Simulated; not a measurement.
## Notes on KH

```yaml
crystal:
  lattice:
    - [0.00000, 2.87612, 2.87612]
    - [2.87612, 0.00000, 2.87612]
    - [2.87612, 2.87612, 0.00000]
  atoms:
    - { symbol: K, position: [0.00000, 0.00000, 0.00000] }
    - { symbol: H, position: [0.50000, 0.50000, 0.50000] }
```

Method: r2SCAN, no spin polarisation; PAW, plane waves to 500 eV, 8×8×8 Γ-centred mesh, cold occupations (width 0.01 eV), atoms fixed.

Is it stable against the elements?

-0.29 eV an atom against the elements' usual phases (free molecules for gases, crystals otherwise, with no correction for O₂ or N₂), so it is bound against them; other compounds may still compete. Relaxing would lower it.

How is the charge shared?

Bader charges in e: K +0.79, H -0.79. In the mean K gives up most and H takes most.

What is the band gap?

The gap is 3.87 eV, direct at the points sampled.

What do density and ELF say about some of the short contacts?

K–H at 2.88 Å: least valence density 0.06 e/Å³ and ELF 0.04 there, a closed-shell (ionic or weak) contact. Both are smooth PAW fields, read partly inside the augmentation spheres.

Is the cell too large or too small?

The pressure is -0.7 GPa (compression positive), so with the atoms held at these fractions the cell would first shrink.

Origin: a database entry at a rescaled volume.

Cost: the run behind this (2 atoms in its input) took 7.3 s of wall time on one thread (processor not recorded). The program was a development build.
